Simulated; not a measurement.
## Bands of VRu

```
CELL_PARAMETERS angstrom
2.96000 0.00000 0.00000
0.00000 2.96000 0.00000
0.00000 0.00000 3.09000
ATOMIC_POSITIONS crystal
V 0.50000 0.50000 0.50000
Ru 0.00000 0.00000 0.00000
```

Atoms are numbered in the order listed.

The geometry is COD entry 1527436, unchecked; take it as a test cell.

Level of theory: DFT, PBE, all-electron LAPW, Dirac equation with spin-orbit coupling.

Settings: a Γ-centred 14×14×13 k mesh, Fermi–Dirac smearing of 0.05 eV, basis error target 0.25 meV/atom, spin-polarised from start moments V1 1.5 μB, magnetisation along z, ending with a spin moment of 0.48 μB in the cell.

Points in fractions of the reciprocal vectors of this cell: Γ (0, 0, 0), X (0, 0.5, 0), M (0.5, 0.5, 0), Z (0, 0, 0.5), R (0, 0.5, 0.5), A (0.5, 0.5, 0.5). The path joins them by straight lines in the order Γ–X–M–Γ–Z–R–A–Z–X; legs that retrace an earlier one aren't tabulated. Energies are in eV from the Fermi level.

Problem. Metal or insulator at this level of theory?

Solution. No gap opens: metallic or semimetallic.

Problem. Tabulate bands 43 to 49, counted from the lowest band of the run, along the path.

Solution. 
```json
{"k (1/Å)": "0.00", "point": "Γ", "band 43": "-1.81", "band 44": "-1.71", "band 45": "0.35", "band 46": "0.60", "band 47": "0.77", "band 48": "1.00", "band 49": "2.03"}
{"k (1/Å)": "0.21", "point": "", "band 43": "-1.84", "band 44": "-1.76", "band 45": "0.33", "band 46": "0.58", "band 47": "0.69", "band 48": "0.92", "band 49": "1.70"}
{"k (1/Å)": "0.42", "point": "", "band 43": "-1.83", "band 44": "-1.77", "band 45": "-0.05", "band 46": "0.18", "band 47": "0.80", "band 48": "0.87", "band 49": "0.99"}
{"k (1/Å)": "0.64", "point": "", "band 43": "-1.54", "band 44": "-1.46", "band 45": "-0.74", "band 46": "-0.51", "band 47": "0.05", "band 48": "0.25", "band 49": "0.45"}
{"k (1/Å)": "0.85", "point": "", "band 43": "-1.49", "band 44": "-1.25", "band 45": "-1.10", "band 46": "-1.09", "band 47": "-0.55", "band 48": "-0.29", "band 49": "-0.11"}
{"k (1/Å)": "1.06", "point": "X", "band 43": "-1.87", "band 44": "-1.59", "band 45": "-0.91", "band 46": "-0.88", "band 47": "-0.76", "band 48": "-0.49", "band 49": "-0.31"}
{"k (1/Å)": "1.27", "point": "", "band 43": "-1.85", "band 44": "-1.71", "band 45": "-1.10", "band 46": "-0.94", "band 47": "-0.36", "band 48": "0.03", "band 49": "0.22"}
{"k (1/Å)": "1.49", "point": "", "band 43": "-1.96", "band 44": "-1.76", "band 45": "-0.22", "band 46": "-0.07", "band 47": "-0.04", "band 48": "0.25", "band 49": "1.17"}
{"k (1/Å)": "1.70", "point": "", "band 43": "-1.04", "band 44": "-0.83", "band 45": "0.24", "band 46": "0.48", "band 47": "0.49", "band 48": "0.71", "band 49": "1.92"}
{"k (1/Å)": "1.91", "point": "", "band 43": "0.10", "band 44": "0.30", "band 45": "0.47", "band 46": "0.67", "band 47": "0.92", "band 48": "1.17", "band 49": "1.75"}
{"k (1/Å)": "2.12", "point": "M", "band 43": "0.56", "band 44": "0.77", "band 45": "0.92", "band 46": "1.02", "band 47": "1.07", "band 48": "1.14", "band 49": "1.24"}
{"k (1/Å)": "2.42", "point": "", "band 43": "-0.33", "band 44": "-0.26", "band 45": "0.41", "band 46": "0.68", "band 47": "0.86", "band 48": "1.00", "band 49": "1.10"}
{"k (1/Å)": "2.72", "point": "", "band 43": "-1.99", "band 44": "-1.95", "band 45": "-0.18", "band 46": "0.13", "band 47": "0.56", "band 48": "0.73", "band 49": "0.75"}
{"k (1/Å)": "3.02", "point": "", "band 43": "-1.58", "band 44": "-1.56", "band 45": "-0.08", "band 46": "0.21", "band 47": "0.40", "band 48": "0.40", "band 49": "0.50"}
{"k (1/Å)": "3.32", "point": "", "band 43": "-1.80", "band 44": "-1.80", "band 45": "0.39", "band 46": "0.58", "band 47": "0.64", "band 48": "0.80", "band 49": "1.16"}
{"k (1/Å)": "3.62", "point": "Γ", "band 43": "-1.81", "band 44": "-1.71", "band 45": "0.35", "band 46": "0.60", "band 47": "0.77", "band 48": "1.00", "band 49": "2.03"}
{"k (1/Å)": "3.83", "point": "", "band 43": "-1.74", "band 44": "-1.65", "band 45": "0.17", "band 46": "0.42", "band 47": "0.81", "band 48": "1.03", "band 49": "1.76"}
{"k (1/Å)": "4.03", "point": "", "band 43": "-1.55", "band 44": "-1.46", "band 45": "-0.31", "band 46": "-0.06", "band 47": "0.89", "band 48": "1.05", "band 49": "1.14"}
{"k (1/Å)": "4.23", "point": "", "band 43": "-1.25", "band 44": "-1.18", "band 45": "-0.97", "band 46": "-0.72", "band 47": "0.32", "band 48": "0.41", "band 49": "0.71"}
{"k (1/Å)": "4.44", "point": "", "band 43": "-1.67", "band 44": "-1.39", "band 45": "-0.88", "band 46": "-0.87", "band 47": "-0.24", "band 48": "-0.17", "band 49": "0.19"}
{"k (1/Å)": "4.64", "point": "Z", "band 43": "-1.98", "band 44": "-1.70", "band 45": "-0.72", "band 46": "-0.68", "band 47": "-0.46", "band 48": "-0.40", "band 49": "-0.01"}
{"k (1/Å)": "4.85", "point": "", "band 43": "-1.53", "band 44": "-1.41", "band 45": "-1.22", "band 46": "-1.05", "band 47": "-0.41", "band 48": "-0.01", "band 49": "0.41"}
{"k (1/Å)": "5.06", "point": "", "band 43": "-2.12", "band 44": "-1.94", "band 45": "-0.46", "band 46": "-0.35", "band 47": "-0.24", "band 48": "-0.03", "band 49": "1.27"}
{"k (1/Å)": "5.28", "point": "", "band 43": "-1.26", "band 44": "-1.07", "band 45": "-0.23", "band 46": "0.00", "band 47": "0.13", "band 48": "0.37", "band 49": "1.73"}
{"k (1/Å)": "5.49", "point": "", "band 43": "-0.16", "band 44": "-0.11", "band 45": "0.01", "band 46": "0.09", "band 47": "0.47", "band 48": "0.75", "band 49": "1.47"}
{"k (1/Å)": "5.70", "point": "R", "band 43": "0.41", "band 44": "0.52", "band 45": "0.59", "band 46": "0.62", "band 47": "0.62", "band 48": "0.84", "band 49": "0.85"}
{"k (1/Å)": "5.91", "point": "", "band 43": "0.00", "band 44": "0.01", "band 45": "0.20", "band 46": "0.25", "band 47": "0.43", "band 48": "0.55", "band 49": "0.67"}
{"k (1/Å)": "6.13", "point": "", "band 43": "-0.72", "band 44": "-0.62", "band 45": "-0.05", "band 46": "0.03", "band 47": "0.46", "band 48": "0.60", "band 49": "0.84"}
{"k (1/Å)": "6.34", "point": "", "band 43": "-1.45", "band 44": "-1.30", "band 45": "0.05", "band 46": "0.11", "band 47": "0.50", "band 48": "0.62", "band 49": "1.10"}
{"k (1/Å)": "6.55", "point": "", "band 43": "-1.91", "band 44": "-1.72", "band 45": "0.14", "band 46": "0.17", "band 47": "0.51", "band 48": "0.58", "band 49": "1.30"}
{"k (1/Å)": "6.76", "point": "A", "band 43": "-1.92", "band 44": "-1.81", "band 45": "0.17", "band 46": "0.19", "band 47": "0.51", "band 48": "0.52", "band 49": "1.36"}
{"k (1/Å)": "7.06", "point": "", "band 43": "-2.11", "band 44": "-1.84", "band 45": "0.13", "band 46": "0.17", "band 47": "0.51", "band 48": "0.62", "band 49": "1.28"}
{"k (1/Å)": "7.36", "point": "", "band 43": "-1.84", "band 44": "-1.56", "band 45": "0.16", "band 46": "0.25", "band 47": "0.38", "band 48": "0.64", "band 49": "0.89"}
{"k (1/Å)": "7.66", "point": "", "band 43": "-1.87", "band 44": "-1.64", "band 45": "0.05", "band 46": "0.06", "band 47": "0.29", "band 48": "0.41", "band 49": "0.42"}
{"k (1/Å)": "7.96", "point": "", "band 43": "-1.88", "band 44": "-1.77", "band 45": "-0.97", "band 46": "-0.77", "band 47": "-0.29", "band 48": "0.15", "band 49": "0.45"}
{"k (1/Å)": "8.26", "point": "Z", "band 43": "-1.98", "band 44": "-1.70", "band 45": "-0.72", "band 46": "-0.68", "band 47": "-0.46", "band 48": "-0.40", "band 49": "-0.01"}
{"k (1/Å)": "8.56", "point": "", "band 43": "-1.36", "band 44": "-1.30", "band 45": "-1.11", "band 46": "-0.90", "band 47": "-0.28", "band 48": "0.12", "band 49": "0.15"}
{"k (1/Å)": "8.85", "point": "", "band 43": "-1.64", "band 44": "-1.62", "band 45": "-0.30", "band 46": "-0.11", "band 47": "-0.04", "band 48": "0.24", "band 49": "0.29"}
{"k (1/Å)": "9.15", "point": "", "band 43": "-1.70", "band 44": "-1.68", "band 45": "-0.32", "band 46": "-0.13", "band 47": "-0.02", "band 48": "0.18", "band 49": "0.24"}
{"k (1/Å)": "9.44", "point": "", "band 43": "-1.50", "band 44": "-1.45", "band 45": "-1.12", "band 46": "-0.90", "band 47": "-0.51", "band 48": "-0.10", "band 49": "0.03"}
{"k (1/Å)": "9.73", "point": "X", "band 43": "-1.87", "band 44": "-1.59", "band 45": "-0.91", "band 46": "-0.88", "band 47": "-0.76", "band 48": "-0.49", "band 49": "-0.31"}
```

Timing: the run behind this (2 atoms in its input) took 16 min on one thread (processor not recorded). The program was a development build.
